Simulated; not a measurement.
Crystal: Fe.

```
Fe
1.0
     2.41537    0.00000    0.00000
     1.20126    2.35867    0.00000
     0.00726   -0.00016    4.27309
Fe
2
Direct
  0.13700 0.22948 0.25000
  0.86300 0.77052 0.75000
```

This isn't the form of Fe at room conditions, which is bcc.

Base run:

| Item | Value |
| --- | --- |
| Program | unnamed code |
| Functional | PBEsol |
| Potentials or basis | all-electron LAPW, scalar-relativistic |
| Cutoff | 328 eV (chosen from the basis error) |
| Basis error allowed | 0.001 eV/atom |
| k mesh | 12 × 11 × 6 |
| Occupations | fermi-dirac, width 0.05 eV |
| Spin | collinear spin, ferromagnetic start |
| Starting moments | [3.0, 3.0] μB |
| Hubbard terms | Fe d U = 4 eV |

Its results: band gap on the k mesh none (metal or under the smearing width); pressure 8.4 GPa; net moment 5.70 μB per cell; site moments Fe +2.90 μB; largest force 0.242 eV/Å.

Problem. The run is repeated on the same cell with these changes: hubbard terms from Fe d U = 4 eV to none. What comes out?

Solution. Band gap on the k mesh none (metal or under the smearing width); pressure -11.9 GPa; net moment 5.00 μB per cell; site moments Fe +2.54 μB; largest force 0.072 eV/Å.

Caveats: the magnetic state may not be the lowest (some runs); U is the effective U less J, on atomic orbitals that reach past the spheres (some runs); the U is typed as a test and isn't derived for this compound (some runs).

Of two timed runs behind this (inputs of 2 atoms), the shorter took 49 s of wall time and the longer 5.5 min, on 2 threads of Intel Xeon 6975P-C (Granite Rapids). Launch command: `dft run input.yaml --threads 2 --pin off --max-ram 6144MiB --backend cpu --events-out ev --progress --plain --runs-dir out`. The hosts were shared, so the times are rough. The program was a development build.
